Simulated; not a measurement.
Space group Pm-3m (No. 221). a = 5.086 Å, b = 5.086 Å, c = 5.086 Å, α = 90.00°, β = 90.00°, γ = 90.00°
```
atom site symmetry x y z
  Sr    3c    4/mm.m  0.0000  0.5000  0.5000
  As    1a m-3m  0.0000  0.0000  0.0000
   N    1b m-3m  0.5000  0.5000  0.5000
```

Equation of state of this Sr3AsN structure (not necessarily the ground state), with shape and atoms relaxed at each volume where symmetry leaves them free. Computed with DFT r2SCAN, scalar-relativistic, plane waves, PAW.

Plane waves to 500 eV, a k mesh through Γ of 6×6×6 on the computed 5-atom cell and Gaussian smearing (0.02 eV); no spin polarisation.

| V (Å³/atom) | E − E(largest V) (meV/atom) | P (GPa) | gap on mesh (eV) |
| --- | --- | --- | --- |
| 24.740 | 3.18 | 3.68 | 0.65 |
| 25.530 | -9.92 | 1.69 | 0.73 |
| 26.319 | -13.99 | 0.00 | 0.80 |
| 27.109 | -10.31 | -1.45 | 0.86 |
| 27.898 | 0.00 | -2.70 | 0.86 |

**Question.** Fit a third-order Birch–Murnaghan equation to E(V).

**Answer.** V0 = 26.32 Å³/atom, B0 = 52 GPa, B0' = 4.2.

Wall-clock times with 5 atoms in the input, where recorded: r2SCAN single point (4 runs), 4.7 to 5.4 s each; r2SCAN cell relaxation, 17 s. They ran on one thread (processor not recorded). Each time covers all that its run computed. The program was a development build.
